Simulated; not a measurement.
Structure: CsSn2Br5 (I4/mcm) from a database structure, at its r2SCAN minimum. Cs is surrounded by 10 Br at 3.75–3.91 Å; Sn is surrounded by 4 Br at 2.72–3.13 Å; Br is surrounded by 1 Sn at 2.72 Å and 2 Cs at 3.75 Å; Br is surrounded by 4 Sn at 3.13 Å and 2 Cs at 3.91 Å.

Space group I4/mcm (No. 140). a = 8.575 Å, b = 8.575 Å, c = 15.653 Å, α = 90.00°, β = 90.00°, γ = 90.00°

| atom | site | symmetry | x | y | z |
| --- | --- | --- | --- | --- | --- |
| Cs | 4a | 422 | 0.0000 | 0.0000 | 0.2500 |
| Sn | 8h | m.2m | 0.6874 | 0.1874 | 0.0000 |
| Br | 16l | ..m | 0.8402 | 0.3402 | 0.1273 |
| Br | 4c | 4/m.. | 0.5000 | 0.5000 | 0.0000 |

4 runs of a PAW code on this cell differ in the functional (and in the settings that go with it). Levels are in eV from each run's valence top; v1 is the last filled band, c1 the first empty one.

Run A, mean stress +0.2 GPa (compression positive):

| point | v4 | v3 | v2 | v1 | c1 | c2 |
| --- | --- | --- | --- | --- | --- | --- |
| Γ | -0.93 | -0.57 | -0.20 | -0.20 | 3.17 | 3.69 |
| X | -0.39 | -0.33 | -0.18 | -0.06 | 3.42 | 3.44 |
| P | -0.35 | -0.35 | -0.12 | -0.12 | 3.43 | 3.43 |
| N | -0.65 | -0.65 | -0.07 | -0.07 | 4.29 | 4.29 |

Run B, mean stress +0.1 GPa (compression positive):

| point | v4 | v3 | v2 | v1 | c1 | c2 |
| --- | --- | --- | --- | --- | --- | --- |
| Γ | -0.95 | -0.59 | -0.21 | -0.21 | 3.85 | 4.38 |
| X | -0.40 | -0.34 | -0.18 | -0.06 | 4.10 | 4.12 |
| P | -0.36 | -0.36 | -0.12 | -0.12 | 4.11 | 4.11 |
| N | -0.67 | -0.67 | -0.08 | -0.08 | 4.99 | 4.99 |

Run C, mean stress 0.0 GPa (compression positive):

| point | v4 | v3 | v2 | v1 | c1 | c2 |
| --- | --- | --- | --- | --- | --- | --- |
| Γ | -0.75 | -0.52 | -0.21 | -0.21 | 2.70 | 3.26 |
| X | -0.35 | -0.31 | -0.17 | -0.06 | 2.99 | 3.00 |
| P | -0.32 | -0.32 | -0.12 | -0.12 | 2.99 | 2.99 |
| N | -0.61 | -0.61 | -0.06 | -0.06 | 3.80 | 3.80 |

Run D, mean stress +0.8 GPa (compression positive):

| point | v4 | v3 | v2 | v1 | c1 | c2 |
| --- | --- | --- | --- | --- | --- | --- |
| Γ | -0.66 | -0.51 | -0.21 | -0.21 | 2.40 | 2.90 |
| X | -0.33 | -0.29 | -0.18 | -0.07 | 2.65 | 2.66 |
| P | -0.30 | -0.30 | -0.13 | -0.13 | 2.65 | 2.65 |
| N | -0.60 | -0.60 | -0.05 | -0.05 | 3.46 | 3.46 |

Q: Match the runs to PBE, r2SCAN, HSE06, PBE0.

A: A is HSE06, B is PBE0, C is r2SCAN, D is PBE. In order of the gap: PBE 2.39, r2SCAN 2.70, HSE06 3.17, PBE0 3.84 eV.

Calculated for a static, non-magnetic cell.

No spin-orbit coupling is included; it can move band edges with weight on the heavy atoms by tenths of an eV.

The stress of a hybrid is loosely converged in these runs.

Wall times with 16 atoms in the input: PBE band structure, 11 s; r2SCAN single point, 15 s; PBE relaxation, 17 s; r2SCAN relaxation, 32 s; HSE06 single point, 7.2 min; PBE0 single point, 7.6 min. They ran on one NVIDIA H100 GPU, with 2 threads of AMD EPYC 7R13 (Zen 3). Each time covers all that its run computed. The hosts were shared, so the times are rough. The program was a development build.
